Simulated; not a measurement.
Run this with the program's Python interface and show what comes out.

`cdga2se4.py`:
```python
"""Effective masses of CdGa2Se4 by finite differences."""

import dft as az
import numpy as np
from pymatgen.core import Lattice, Structure
from pymatgen.io.ase import AseAtomsAdaptor

XC = "LDA"
MESH = (6, 6, 6)
SMEARING = "fixed"


def main() -> None:
    pmg_structure = Structure(
        Lattice([(-2.8715, 2.8715, 5.365), (2.8715, -2.8715, 5.365), (2.8715, 2.8715, -5.365)]),
        ["Cd", "Ga", "Ga", "Se", "Se", "Se", "Se"],
        [
            (0.0, 0.0, 0.0),
            (0.75, 0.25, 0.5),
            (0.5, 0.5, 0.0),
            (0.39, 0.38, 0.51),
            (0.62, 0.13, 0.01),
            (0.87, 0.88, 0.49),
            (0.12, 0.61, 0.99),
        ],
    )
    system = az.Crystal.from_ase(AseAtomsAdaptor.get_atoms(pmg_structure))

    model = (
        system.calculation()
        .functional(XC)
        .pseudopotentials("paw")
        .kpoints(mesh=MESH, center="gamma")
        .occupations(SMEARING)
    )
    # step 1: where the edges lie on the mesh
    res = model.band_table().run(threads=1)
    summary = res.report
    levels = np.array(summary["eigenvalues_ev"])
    filled = round(summary["n_electrons"] / 2)
    edges = {"top filled band": (filled - 1, levels[:, filled - 1].argmax()), "lowest empty band": (filled, levels[:, filled].argmin())}
    gap = levels[:, filled].min() - levels[:, filled - 1].max()
    print(f"gap on the mesh {gap:.3f} eV")
    if gap <= 0.05:
        print("no gap: band-edge masses have no meaning here")
        edges = {}
    reciprocal = 2 * np.pi * np.linalg.inv(res.lattice.cell_ang).T
    step = 0.006  # 1/A

    # m/m_e = (hbar^2/m_e) / (d2E/dk2), with hbar^2/m_e = 7.61996 eV A^2
    pairs = [(0, 1), (0, 2), (1, 2)]
    moves = [sign * axis for axis in np.eye(3) for sign in (-1, 1)]
    moves += [s1 * np.eye(3)[i] + s2 * np.eye(3)[j] for i, j in pairs for s1 in (1, -1) for s2 in (1, -1)]
    for name, (band, index) in edges.items():
        together = int(np.sum(np.abs(levels[index] - levels[index, band]) < 2e-3))
        print(name, "at k =", np.round(summary["kpoints_frac"][index], 4), f"E = {levels[index, band]:.4f} eV, degeneracy {together}")
        centre = np.array(summary["kpoints_frac"][index]) @ reciprocal
        points = [centre] + [centre + step * move for move in moves]
        table = model.band_structure(points, intervals=1, cartesian=True).run(threads=1).band_structure().channels[0].eigenvalues_ev
        if together > 1:
            level = np.flatnonzero(np.abs(levels[index] - levels[index, band]) < 2e-3)
            along = (table[1, level] + table[2, level] - 2 * table[0, level]) / step ** 2
            print("  degenerate level, no single mass tensor; masses of its branches along x:", np.round(7.61996 / along, 3), "m_e")
            continue
        e = table[:, band]
        hessian = np.diag((e[1:7:2] + e[2:7:2] - 2 * e[0]) / step ** 2)
        for (i, j), (pp, pm, mp, mm) in zip(pairs, e[7:].reshape(3, 4)):
            hessian[i, j] = hessian[j, i] = (pp - pm - mp + mm) / (4 * step ** 2)
        curvatures, axes = np.linalg.eigh(hessian)
        slope = (e[2:7:2] - e[1:7:2]) / (2 * step)
        print("  slope (eV A):", np.round(slope, 3) + 0.0, "" if np.abs(slope).max() < 0.05 else "- no extremum here, so these are local curvatures and no band-edge masses")
        for curvature, axis in zip(curvatures, axes.T):
            print(f"  principal mass {7.61996 / curvature:8.3f} m_e along", np.round(axis, 2) + 0.0)


if __name__ == "__main__":
    main()
```

```console
$ python cdga2se4.py
DeckWarning: basis.ecutwfc = 420 eV, auto-derived from the records' recommended cutoffs: set by Cd (normal level)
gap on the mesh 1.210 eV
top filled band at k = [0. 0. 0.] E = 6.7123 eV, degeneracy 1
  slope (eV A): [0. 0. 0.]
  principal mass   -0.137 m_e along [0. 0. 1.]
  principal mass   -0.696 m_e along [ 0.96 -0.28  0.  ]
  principal mass   -0.696 m_e along [0.28 0.96 0.  ]
lowest empty band at k = [0. 0. 0.] E = 7.9220 eV, degeneracy 1
  slope (eV A): [0. 0. 0.]
  principal mass    0.132 m_e along [0. 0. 1.]
  principal mass    0.119 m_e along [-0.93 -0.37  0.  ]
  principal mass    0.119 m_e along [ 0.37 -0.93  0.  ]
```
(Warnings from the package without file and line.)

What to keep in mind:
- Semilocal gaps usually lie well under measured ones.
- The computed bands are complete only to about 5.8 eV above the Fermi level.
- The structure is a deposited one; some such entries were measured under pressure or heat, so a shift against it needn't be the functional's error alone.
- Levels are Kohn-Sham eigenvalues on this mesh, without spin-orbit coupling.
- The masses are finite-difference curvatures at extrema found on a coarse mesh, which needn't be the true band edges; a step that is long against the gap makes them too heavy. At a valence maximum the curvature is negative (the hole mass is its size); mixed signs mark a saddle. Spin-orbit coupling is left out, and light masses scale with the Kohn-Sham gap.
- Finished in 110 s on 1 thread of Arm Neoverse V2, with other jobs on the host, peak memory 0.71 GiB.
